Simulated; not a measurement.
# CaNi2As2: one candidate structure

Aim: relax CaNi2As2 from this start, structure listed in a database for this formula (I4/mmm, No. 139), and see where it ends.

Program: an electronic-structure code. Level of theory: DFT PBE, scalar-relativistic, plane waves, PAW. These are calculated values, not measurements.

### 1 The system as given

It takes space group I4/mmm (No. 139, tetragonal). The conventional cell has a = 4.057 Å, b = 4.057 Å, c = 9.946 Å, α = 90.00°, β = 90.00°, γ = 90.00°. Around Ca (site symmetry 4/mmm) lie 8 As at 3.16 Å and 8 Ni at 3.21 Å. Around Ni (site symmetry -4m2) lie 4 As at 2.34 Å. As (site symmetry 4mm) is surrounded by 4 Ni at 2.34 Å and 1 As at 2.63 Å and 4 Ca at 3.16 Å.

Structure file:

```
CELL_PARAMETERS angstrom
-2.02844 2.02844 4.97312
2.02844 -2.02844 4.97312
2.02844 2.02844 -4.97312
ATOMIC_POSITIONS crystal
Ca 0.00000 0.00000 0.00000
Ni 0.75000 0.25000 0.50000
Ni 0.25000 0.75000 0.50000
As 0.36780 0.36780 0.00000
As 0.63220 0.63220 0.00000
```

### 2 Probe: one point at the start

input.yaml reads:

```yaml
crystal:
  lattice:
    - [-2.0284436171, 2.0284436171, 4.9731186987]
    - [2.0284436171, -2.0284436171, 4.9731186987]
    - [2.0284436171, 2.0284436171, -4.9731186987]
  atoms:
    - { symbol: Ca, position: [0.0, 0.0, 0.0] }
    - { symbol: Ni, position: [0.75, 0.25, 0.5], spin: 2.0 }
    - { symbol: Ni, position: [0.25, 0.75, 0.5], spin: 2.0 }
    - { symbol: As, position: [0.3678018, 0.3678018, 0.0] }
    - { symbol: As, position: [0.6321982, 0.6321982, 0.0] }
basis:
  ecutwfc: 420
kpoints:
  mp_grid: { grid: [6, 6, 6] }
hamiltonian:
  xc: pbe
scf:
  occupations: { method: gaussian, width: 0.1 }
  lower_state_search: "off"
output:
  forces: true
  stress: true
  eigenvalues: true
  populations: true
magnetization:
  spin_polarized: true
```

Run with:

```
$ dft run input.yaml --threads 1 --pin off --max-ram 2560MiB --backend cpu --events-out ev --progress --plain --runs-dir out
```

Log, shortened:

```text
[...]
SCF converged after 14 iterations
Magnetization: 0.0000 μB (38.0000 up, 38.0000 down)
Absolute magnetization: 0.0000 μB (∫|ρ↑−ρ↓|, with the PAW one-centre terms)
Spin contamination: 0.0000 ħ² per cell (⟨S²⟩ above its minimum at these occupations)
Per-site moments (μB) at R_I (Å): [(-1.6431121422842968e-7, 1.3017014105806157), (9.278359801630177e-7, 0.9662920110817868), (9.278359802465314e-7, 0.9662920110817868), (2.72075162646777e-7, 0.9662920110817869), (2.7207516266042287e-7, 0.9662920110817868)]
Free energy (F): -23211.882595 eV
[...]
E sigma→0 (E₀):  -23211.874836 eV
Entropy (-TS):   -0.015518 eV (-3.104 meV/atom)
Fermi energy:    13.587715 eV
[...]
--- Forces (eV/Å), atoms counted from 1 ---
  atom   1  Ca     0.00000000    -0.00000000     0.00000000
  atom   2  Ni     0.00000000     0.00000000     0.00000000
  atom   3  Ni     0.00000000     0.00000000     0.00000000
  atom   4  As     0.00000000    -0.00000000     0.34227380
  atom   5  As     0.00000000     0.00000000    -0.34227380
[...]
--- Stress (GPa, compression-positive) ---
        2.854422      -0.000000       0.000000
       -0.000000       2.854422      -0.000000
        0.000000       0.000000       2.518727
  P = ⅓ Tr σ = 2.7425 GPa (27.425 kbar)
--- Band table (eV; the first three rows and the last of 60) ---
[...]
--- Löwdin populations: 5 sites ---
  site symbol       q [e]    m [muB]
     0     Ca      8.4342    -0.0000
     1     Ni     17.5989     0.0000
     2     Ni     17.5989     0.0000
     3     As     15.7018     0.0000
     4     As     15.7018     0.0000
  spilling = 0.012692 (of n_electrons = 76.000000)
```

It took 28 s on 1 thread of Arm Neoverse V2, shared host; peak memory 0.47 GiB.

Per atom:

| atom | Löwdin electrons |
| --- | --- |
| Ca1 | 8.43 |
| Ni2 | 17.60 |
| Ni3 | 17.60 |
| As4 | 15.70 |
| As5 | 15.70 |

The Löwdin counts miss 0.97 of the 76 electrons, which the atomic orbitals do not span, so they are no charges.

From the probe: pressure 2.7 GPa, largest force 0.34 eV/Å, gap on this mesh none (metal). The gap decides the next run's mesh: 14×14×14 points.

[end of part 1 of 2]
